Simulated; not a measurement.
# Au-197 nuclear quadrupole resonance in Ag3AuS2

Cell: a structure deposited in the COD, its atoms then relaxed with PBE in this cell.

```cif
data_Ag3AuS2
_symmetry_space_group_name_H-M 'P4_132'
_symmetry_Int_Tables_number 213
_cell_length_a 9.7200
_cell_length_b 9.7200
_cell_length_c 9.7200
_cell_angle_alpha 90.000
_cell_angle_beta 90.000
_cell_angle_gamma 90.000
loop_
_atom_site_label
_atom_site_type_symbol
_atom_site_symmetry_multiplicity
_atom_site_Wyckoff_symbol
_atom_site_fract_x
_atom_site_fract_y
_atom_site_fract_z
Ag Ag 24 e 0.3832 0.0007 0.2512
S25 S 8 c 0.2672 0.2672 0.2672
S33 S 8 c 0.9860 0.9860 0.9860
Au Au 8 c 0.1267 0.1267 0.1267
```

One atom of each set is listed.

Level of theory: DFT, PBE, plane waves and PAW, scalar-relativistic, 420 eV cutoff, Γ-centred 4×4×4 k-points, Fermi–Dirac smearing 0.05 eV.

Au-197: I = 3/2, Q = 547.0 mb (year-2017 value). Static lattice, zero field.

Task: At which frequencies do the Au-197 NQR lines lie?

Result: For I = 3/2 there is one line, ν = (|C_Q|/2)(1 + η²/3)^½.

```json
{"site": "Au", "atoms": "8", "V_zz (10²¹ V/m²)": "-33.6", "C_Q (MHz)": "-444", "η": "0.00", "line frequencies (MHz)": "221.9"}
```

An axis of threefold or higher order runs through Au, so V_zz lies along it and η is zero.

Spin–orbit coupling is left out, which by the program's warning shifts gradients at and beside heavy atoms such as Au by some per cent, and by up to a factor of two. With a gap of 0.23 eV under a smearing of 0.05 eV the band edges are partly filled, so small gradients can hang on the smearing and the k-mesh.

The run behind this (48 atoms in its input) took 16 min (wall time) on 4 threads of Intel Xeon at 2.7 GHz, with a peak memory of 6.4 GiB. Launch command: `dft run input.yaml --threads 4 --pin off --max-ram 8192MiB --backend cpu --events-out ev --progress --plain --runs-dir out`. The host was shared, and the program was a development build.
